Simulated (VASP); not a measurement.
# Na3Sb (P6_3/mmc) in VASP: single point with PBE

Aim: the single point of Na3Sb with PBE.

Everything below comes from runs of VASP 6.6.1. Logs are shortened: lines on timing, memory, paths and dates and some standing lists are left out, and cuts for length are marked.

### 1 The cell of the first run

Symmetry: P6_3/mmc, No. 194, hexagonal system. The conventional cell has a = 5.369 Å, b = 5.369 Å, c = 9.553 Å, α = 90.00°, β = 90.00°, γ = 120.00°. Within 4.1 Å of Na (site symmetry -6m2) lie 3 Sb at 3.10 Å and 6 Na at 3.49 Å. Within 4.2 Å of Na (site symmetry 3m) lie 4 Sb at 3.18 to 3.49 Å and 7 Na at 3.20 to 3.49 Å. Within 4.1 Å of Sb (site symmetry -6m2) lie 11 Na at 3.10 to 3.49 Å.

### 2 Single point, PBE

The input, INCAR:

```
ALGO = Fast ; EDIFF = 1E-6
ENCUT = 520 ; GGA = PE
ISIF = 2 ; ISMEAR = 0
LASPH = T ; LCHARG = F
LREAL = F ; LWAVE = F
NBANDS = 36 ; NELM = 100
PREC = Accurate ; SIGMA = 0.02
```

The input, KPOINTS:

```
k-points
0
Gamma
  9 9 4
```

The input, POSCAR:

```
Na3Sb
1.0
    5.3694611678      0.0000000000      0.0000000000
   -2.6847305839      4.6500897759      0.0000000000
    0.0000000000      0.0000000000      9.5526794223
Na Sb
6 2
Direct
    0.0000000000      0.0000000000      0.2500000000
    0.0000000000      0.0000000000      0.7500000000
    0.3333333333      0.6666666667      0.5823920669
    0.6666666667      0.3333333333      0.0823920669
    0.3333333333      0.6666666667      0.9176079331
    0.6666666667      0.3333333333      0.4176079331
    0.3333333333      0.6666666667      0.2500000000
    0.6666666667      0.3333333333      0.7500000000
```

Potentials or basis: VASP PAW PBE potentials, release 64 (Na_pv, Sb).

Command:

```console
$ cat potpaw_PBE.64/Na_pv/POTCAR potpaw_PBE.64/Sb/POTCAR > POTCAR
$ mpirun -np 1 vasp_std > vasp.out
```

OUTCAR:

```text
EDIFF = 1E-6
   ENCUT = 520
   GGA = PE
   ISIF = 2
   ISMEAR = 0
   LASPH = T
   LREAL = F
   NELM = 100
   PREC = Accurate

 ion  position               nearest neighbor table
   1  0.000  0.000  0.250-   7 3.10   7 3.10   7 3.10
   2  0.000  0.000  0.750-   8 3.10   8 3.10   8 3.10
   3  0.333  0.667  0.582-   7 3.18
   4  0.667  0.333  0.082-   8 3.18
   5  0.333  0.667  0.918-   7 3.18
   6  0.667  0.333  0.418-   8 3.18
   7  0.333  0.667  0.250-   1 3.10   1 3.10   1 3.10   5 3.18   3 3.18
   8  0.667  0.333  0.750-   2 3.10   2 3.10   2 3.10   6 3.18   4 3.18

  LATTYP: Found a hexagonal cell.
 ALAT       =     5.3694611678
 C/A-ratio  =     1.7790759862

  Lattice vectors:

 A1 = (   5.3694611678,   0.0000000000,   0.0000000000)
 A2 = (  -2.6847305839,   4.6500897759,   0.0000000000)
 A3 = (   0.0000000000,   0.0000000000,   9.5526794223)

Analysis of symmetry for initial positions (statically):
=====================================================================
 Subroutine PRICEL returns:
 Original cell was already a primitive cell.

 Routine SETGRP: Setting up the symmetry group for a
 hexagonal supercell.

 Subroutine GETGRP returns: Found 24 space group operations
 (whereof 12 operations were pure point group operations)
 out of a pool of 24 trial point group operations.

The static configuration has the point symmetry D_3d.
 The point group associated with its full space group is D_6h.

Analysis of symmetry for dynamics (positions and initial velocities):
=====================================================================
 Subroutine PRICEL returns:
 Original cell was already a primitive cell.

 Routine SETGRP: Setting up the symmetry group for a
 hexagonal supercell.

 Subroutine GETGRP returns: Found 24 space group operations
 (whereof 12 operations were pure point group operations)
 out of a pool of 24 trial point group operations.

The dynamic configuration has the point symmetry D_3d.
 The point group associated with its full space group is D_6h.

 Subroutine INISYM returns: Found 24 space group operations
 (whereof 12 operations are pure point group operations),
 and found     1 'primitive' translations

----------------------------------------------------------------------------------------

                                     Primitive cell

  volume of cell :     238.5159

  direct lattice vectors                    reciprocal lattice vectors
     5.369461168  0.000000000  0.000000000     0.186238427  0.107524806  0.000000000
    -2.684730584  4.650089776  0.000000000     0.000000000  0.215049612  0.000000000
     0.000000000  0.000000000  9.552679422     0.000000000  0.000000000  0.104682671

  length of vectors
     5.369461168  5.369461168  9.552679422     0.215049612  0.215049612  0.104682671

  position of ions in fractional coordinates (direct lattice)
     0.000000000  0.000000000  0.250000000
     0.000000000  0.000000000  0.750000000
     0.333333333  0.666666667  0.582392067
     0.666666667  0.333333333  0.082392067
     0.333333333  0.666666667  0.917607933
     0.666666667  0.333333333  0.417607933
     0.333333333  0.666666667  0.250000000
     0.666666667  0.333333333  0.750000000

  ion indices of the primitive-cell ions
   primitive index   ion index
                 1           1
                 2           2
                 3           3
                 4           4
                 5           5
                 6           6
                 7           7
                 8           8

----------------------------------------------------------------------------------------

 KPOINTS: k-points

Automatic generation of k-mesh.
 Grid dimensions read from file:
 generate k-points for:    9    9    4

 Generating k-lattice:

  Cartesian coordinates                     Fractional coordinates (reciprocal lattice)
     0.020693159  0.011947201  0.000000000     0.111111111  0.000000000  0.000000000
     0.000000000  0.023894401  0.000000000     0.000000000  0.111111111  0.000000000
     0.000000000  0.000000000  0.026170668     0.000000000  0.000000000  0.250000000

  Length of vectors
     0.023894401  0.023894401  0.026170668

  Shift w.r.t. Gamma in fractional coordinates (k-lattice)
     0.000000000  0.000000000  0.000000000

 Subroutine IBZKPT returns following result:
 ===========================================

 Found     36 irreducible k-points:

 Following reciprocal coordinates:
            Coordinates               Weight
  0.000000  0.000000  0.000000      1.000000
  0.111111 -0.000000  0.000000      6.000000
  0.222222  0.000000  0.000000      6.000000
  0.333333 -0.000000  0.000000      6.000000
  0.444444  0.000000  0.000000      6.000000
  0.111111  0.111111  0.000000      6.000000
[... 16 lines left out ...]
  0.333333  0.222222  0.250000     24.000000
  0.333333  0.333333  0.250000      4.000000
 [... further k-points ...]
   k-points           NKPTS =     36   k-points in BZ     NKDIM =     36   number of bands    NBANDS=     36
   number of dos      NEDOS =    301   number of ions     NIONS =      8
   total plane-waves  NPLWV = 115200
   dimension x,y,z NGX =    40 NGY =   40 NGZ =   72
   dimension x,y,z NGXF=    80 NGYF=   80 NGZF=  144
   ions per type =               6   2
   NGX,Y,Z   is equivalent  to a cutoff of  12.38, 12.38, 12.53 a.u.
   NGXF,Y,Z  is equivalent  to a cutoff of  24.77, 24.77, 25.06 a.u.
 SYSTEM =  unknown system
   PREC   = accura    normal or accurate (medium, high low for compatibility)
   ISTART =      0    job   : 0-new  1-cont  2-samecut
   ICHARG =      2    charge: 1-file 2-atom 10-const
   ISPIN  =      1    spin polarized calculation?
   LNONCOLLINEAR =      F non collinear calculations
   LSORBIT =      F    spin-orbit coupling
   LASPH  =      T    aspherical Exc in radial PAW
   ENCUT  =  520.0 eV  38.22 Ry    6.18 a.u.   9.98  9.98 17.76*2*pi/ulx,y,z
   NELM   =    100;   NELMIN=  2; NELMDL= -5     # of ELM steps
   EDIFF  = 0.1E-05   stopping-criterion for ELM
   LREAL  =      F    real-space projection
   EDIFFG = 0.1E-04   stopping-criterion for IOM
   NSW    =      0    number of steps for IOM
   IBRION =     -1    ionic relax: 0-MD 1-quasi-New 2-CG
   NFREE  =      0    steps in history (QN), initial steepest desc. (CG)
   ISIF   =      2    stress and relaxation
   ISYM   =      2    0-nonsym 1-usesym 2-fastsym
   POTIM  = 0.5000    time-step for ionic-motion
   TEBEG  =    0.0;   TEEND  =   0.0 temperature during run
   PSTRESS=    0.0 pullay stress
   NELECT =      52.0000    total number of electrons
   NUPDOWN=      -1.0000    fix difference up-down
   EMIN   =  10.00;   EMAX   =-10.00  energy-range for DOS
   EFERMI =   0.00;   METHOD = LEGACY
   ISMEAR =     0;   SIGMA  =   0.02  broadening in eV -4-tet -1-fermi 0-gaus
   EFERMI_NEDOS =   21; number of points for ismear=-14 and -15
   IALGO  =     68    algorithm
   IMIX   =      4    mixing-type and parameters
     AMIX     =   0.40;   BMIX     =  1.00
     AMIX_MAG =   1.60;   BMIX_MAG =  1.00
  volume/ion in A,a.u.               =      29.81       201.20
  Fermi-wavevector in a.u.,A,eV,Ry     =   0.985304  1.861954 13.208859  0.970824
  Thomas-Fermi vector in A             =   2.116601
   LORBIT       =      0    0 simple, 1 ext, 2 COOP (PROOUT), +10 PAW based schemes
   GGA     = PE    functional components
   LHFCALC =     F    Hartree Fock is set to
   AEXX    =    0.0000 exact exchange contribution
   IVDW    =     0    specifies the selected vdW correction
   LEPSILON=     F    determine dielectric tensor
   LRPA    =     F    only Hartree local field effects (RPA)
 non-spin polarized calculation
 RMM-DIIS sequential band-by-band and
 Gauss-broadening in eV      SIGMA  =   0.02
  energy-cutoff  :      520.00
  volume of cell :      238.52
 maximum number of plane-waves:      6450
 NGX is ok and might be reduce to    40
   NGX = 19   NGY = 19   NGZ = 35

 number of electron      51.9999992 magnetization

 Free energy of the ion-electron system (eV)
  ---------------------------------------------------
  ext. energy  EPLUGINS =         0.00000000
  ---------------------------------------------------
  free energy    TOTEN  =       -19.67362823 eV

  energy without entropy =      -19.67362823  energy(sigma->0) =      -19.67362823

 E-fermi :   1.6945     XC(G=0):  -7.5720

 val. band max:        1.5724930006   @ k =   0.0000   0.0000   0.0000
 cond. band min:       1.9634237858   @ k =   0.0000   0.0000   0.0000
 fundamental gap:      0.3909307853
 Fermi energy:         1.6945434032

 k-point     1 :       0.0000    0.0000    0.0000
  band No.  band energies     occupation
      1     -22.5076      2.00000
      2     -22.5076      2.00000
      3     -22.5035      2.00000
      4     -22.5021      2.00000
      5     -22.5021      2.00000
      6     -22.4978      2.00000
[... 28 lines left out ...]
     35       6.5531      0.00000
     36       6.5532      0.00000

 k-point     2 :       0.1111   -0.0000    0.0000
  band No.  band energies     occupation
      1     -22.5080      2.00000
      2     -22.5079      2.00000
      3     -22.5040      2.00000
      4     -22.5023      2.00000
      5     -22.5020      2.00000
      6     -22.4972      2.00000
[... 28 lines left out ...]
     35       6.1081      0.00000
     36       6.1180      0.00000

 k-point     3 :       0.2222    0.0000    0.0000
  band No.  band energies     occupation
      1     -22.5091      2.00000
      2     -22.5087      2.00000
      3     -22.5052      2.00000
      4     -22.5030      2.00000
      5     -22.5017      2.00000
      6     -22.4957      2.00000
[... 28 lines left out ...]
     35       6.1608      0.00000
     36       6.6741      0.00000

 k-point     4 :       0.3333   -0.0000    0.0000
  band No.  band energies     occupation
      1     -22.5103      2.00000
      2     -22.5095      2.00000
      3     -22.5063      2.00000
      4     -22.5037      2.00000
      5     -22.5012      2.00000
      6     -22.4940      2.00000
[... 28 lines left out ...]
     35       6.9206      0.00000
     36       7.4425      0.00000

 k-point     5 :       0.4444    0.0000    0.0000
  band No.  band energies     occupation
      1     -22.5110      2.00000
      2     -22.5101      2.00000
      3     -22.5069      2.00000
      4     -22.5041      2.00000
      5     -22.5007      2.00000
      6     -22.4927      2.00000
[... 655 lines left out ...]
 k-point    22 :       0.2222    0.2222    0.2500
  band No.  band energies     occupation
      1     -22.5094      2.00000
      2     -22.5093      2.00000
      3     -22.5066      2.00000
      4     -22.5057      2.00000
      5     -22.5009      2.00000
      6     -22.4968      2.00000
[... 28 lines left out ...]
     35       6.5899      0.00000
     36       7.2870      0.00000

 k-point    23 :       0.3333    0.2222    0.2500
  band No.  band energies     occupation
      1     -22.5098      2.00000
      2     -22.5093      2.00000
      3     -22.5075      2.00000
      4     -22.5064      2.00000
      5     -22.4999      2.00000
      6     -22.4971      2.00000
[... 28 lines left out ...]
     35       6.8116      0.00000
     36       7.2976      0.00000

 k-point    24 :       0.3333    0.3333    0.2500
  band No.  band energies     occupation
      1     -22.5098      2.00000
      2     -22.5085      2.00000
      3     -22.5085      2.00000
      4     -22.5068      2.00000
      5     -22.4984      2.00000
      6     -22.4984      2.00000
[... 28 lines left out ...]
     35       6.7232      0.00000
     36       6.9324      0.00000

 [... further k-points ...]

------------------------ aborting loop because EDIFF is reached ----------------------------------------

  FORCE on cell =-STRESS in cart. coord.  units (eV):
  Direction    XX          YY          ZZ          XY          YZ          ZX
  --------------------------------------------------------------------------------------
  -------------------------------------------------------------------------------------
  Total        0.0883398      0.0883398      0.0615276      0.0000000      0.0000000      0.0000000
  in kB        0.5934030      0.5934030      0.4132980      0.0000000      0.0000000      0.0000000
  external PRESSURE =       0.5333680 kB  Pullay stress =       0.0000000 kB

 VOLUME and BASIS-vectors are now :
 -----------------------------------------------------------------------------
  energy-cutoff  :      520.00
  volume of cell :      238.52
      direct lattice vectors                 reciprocal lattice vectors
     5.369461168  0.000000000  0.000000000     0.186238427  0.107524806  0.000000000
    -2.684730584  4.650089776  0.000000000     0.000000000  0.215049612  0.000000000
     0.000000000  0.000000000  9.552679422     0.000000000  0.000000000  0.104682671

 POSITION                                       TOTAL-FORCE (eV/Angst)
 -----------------------------------------------------------------------------------
      0.00000      0.00000      2.38817         0.000000     -0.000000      0.000000
      0.00000      0.00000      7.16451        -0.000000     -0.000000      0.000000
     -0.00000      3.10006      5.56340        -0.000000     -0.000000      0.001315
      2.68473      1.55003      0.78707        -0.000000      0.000000      0.001315
     -0.00000      3.10006      8.76561        -0.000000     -0.000000     -0.001315
      2.68473      1.55003      3.98927         0.000000      0.000000     -0.001315
     -0.00000      3.10006      2.38817        -0.000000     -0.000000      0.000000
      2.68473      1.55003      7.16451        -0.000000     -0.000000      0.000000
 -----------------------------------------------------------------------------------
    total drift:                               -0.000000     -0.000000     -0.000000

  FREE ENERGIE OF THE ION-ELECTRON SYSTEM (eV)
  ---------------------------------------------------
  free  energy   TOTEN  =       -19.6736282286 eV

  energy  without entropy=      -19.6736282286  energy(sigma->0) =      -19.67362823
```

It took 3.9 min on 1 thread of Intel Xeon Platinum 8488C (Sapphire Rapids), shared host; peak memory 0.46 GiB.

Results:

```
Free energy            : -19.6736 eV
Pressure               : 0.1 GPa
Band gap on the k mesh : 0.39 eV
```

Caveat: semilocal functionals underestimate gaps, and a narrow one can read as zero; spin-orbit coupling is left out, which moves the levels of the heavy elements.
